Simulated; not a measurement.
Starting structure of a cell relaxation (symmetry kept):

```xyz
6
Lattice="3.1975 -3.3569 0.0000 3.1975 3.3569 0.0000 0.0000 0.0000 2.8428" Properties=species:S:1:pos:R:3 pbc="T T T"
Al    3.1975    0.0000    0.0000
W     0.0000    0.0000    1.4214
O     1.9250    0.0000    1.4214
O     4.4700    0.0000    1.4214
O     3.1975   -1.9251    0.0000
O     3.1975    1.9251    0.0000
```

These are results of DFT PBE+D3(BJ), scalar-relativistic, plane waves, PAW, not measurements.

Plane waves to 420 eV, a k mesh through Γ of 8×8×12 on the computed 6-atom cell and Gaussian smearing (0.10 eV); no spin polarisation.

**Question.** What does it relax to?

**Answer.** The volume falls by 0.15 Å³/atom to 10.02 Å³/atom, and the energy falls by 1.8 meV/atom. Final structure:
```
Al W O
1.0
     3.18377   -3.33632    0.00000
     3.18377    3.33632    0.00000
     0.00000    0.00000    2.82917
Al W O
1 1 4
Direct
  0.50000 0.50000 0.00000
  0.00000 0.00000 0.50000
  0.30113 0.30113 0.50000
  0.69887 0.69887 0.50000
  0.78572 0.21428 0.00000
  0.21428 0.78572 0.00000
```

Spin–orbit coupling is left out, which can shift energies with elements as heavy as these. Spin polarisation was left out, and a magnetic state may lie lower.

Cost: 1 run of about 1.6 core-minutes, on Arm Neoverse V2 (shared hosts).